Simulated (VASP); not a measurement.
Crystal: NbB2.

```
Nb B
1.0
     3.08600    0.00000    0.00000
    -1.54300    2.67255    0.00000
     0.00000    0.00000    3.30600
Nb B
1 2
Direct
  0.00000 0.00000 0.00000
  0.33333 0.66667 0.50000
  0.66667 0.33333 0.50000
```

- Program: VASP 6.6.1
- Task: relaxation of cell and atoms
- Functional: PBE
- Potentials or basis: VASP PAW PBE potentials, release 64 (Nb_sv, B)
- Cutoff: 600 eV
- k mesh: 15 × 15 × 11
- Occupations: methfessel-paxton, width 0.1 eV
- Spin: no spin polarisation

At the start: pressure 6.0 GPa; volume 9.09 Å³/atom.

Task: How do energy, volume and symmetry change on relaxing?

Result: Over 3 steps the energy falls by 3.3 meV/atom and the volume is 9.27 Å³/atom (+2.0 %); space group P6/mmm (No. 191, to 0.05 Å).

The path:
```
step  energy change (eV)  largest force (eV/Å)  pressure (GPa)  volume (Å³)
   1              0.0000                0.0000            5.98        27.27
   2              0.0107                0.0000           -7.90        28.63
   3             -0.0100                0.0000           -0.06        27.81
```

Final structure:
```yaml
crystal:
  lattice:
    - [3.10737, 0.00000, 0.00000]
    - [-1.55368, 2.69106, 0.00000]
    - [0.00000, 0.00000, 3.32628]
  atoms:
    - { symbol: Nb, position: [0.00000, 0.00000, 0.00000] }
    - { symbol: B, position: [0.33333, 0.66667, 0.50000] }
    - { symbol: B, position: [0.66667, 0.33333, 0.50000] }
```

Cost: the PBE cell relaxation behind this (3 atoms in its input) took 75 s of wall time on one MPI rank of Intel Xeon 6975P-C (Granite Rapids). Launch command: `mpirun -np 1 vasp_std > vasp.out`. The host was shared with other jobs.
